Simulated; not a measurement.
The system is TiS.

```xyz
2
Lattice="3.2672 0.0000 0.0000 -1.6336 2.8295 0.0000 0.0000 0.0000 3.2171" Properties=species:S:1:pos:R:3 pbc="T T T"
Ti    1.6336    0.9432    0.0000
S     0.0000    0.0000    1.6085
```

The cell comes from a database or a generator and needn't be the stable form of this composition.

* Program: an electronic-structure code
* Task: relaxation of cell and atoms
* Functional: PBE0
* Potentials or basis: built-in PAW
* Cutoff: 420 eV (not typed: the program's choice for these potentials)
* k mesh: 5 × 5 × 4
* Occupations: fermi-dirac, width 0.05 eV
* Spin: no spin polarisation

At the start: volume 14.87 Å³/atom.

Question: How do energy, volume and symmetry change on relaxing?

Answer: It ends after 5 steps and the volume is 14.48 Å³/atom (-2.6 %); space group P-6m2 (No. 187, to 0.05 Å).

Step by step:
```csv
step,energy change (eV),largest force (eV/Å),volume (Å³)
1,0.0000,0.0000,29.74
2,-0.0097,0.0000,28.97
3,-0.0099,0.0000,28.95
4,-0.0101,0.0000,28.96
5,-0.0100,0.0000,28.96
```

Final structure:
```
CELL_PARAMETERS angstrom
3.23812 0.00000 0.00000
-1.61906 2.80430 0.00000
0.00000 0.00000 3.18973
ATOMIC_POSITIONS crystal
Ti 0.66667 0.33333 0.00000
S 0.00000 0.00000 0.50000
```

Caveat: the k mesh is coarse (spacing up to 0.49 Å⁻¹), so the values aren't converged, least of all with exact exchange; the plane-wave basis is chosen anew once the cell has moved, so the energies of steps on either side of that aren't comparable; the PAW data sets come from PBE, with cores solved anew for the run's functional, which leaves a small shift of forces and pressure.

The PBE0 cell relaxation behind this (2 atoms in its input) took 51 s of wall time on one NVIDIA H100 GPU, with 2 threads of AMD EPYC 7R13 (Zen 3). The host was shared, and the program was a development build.
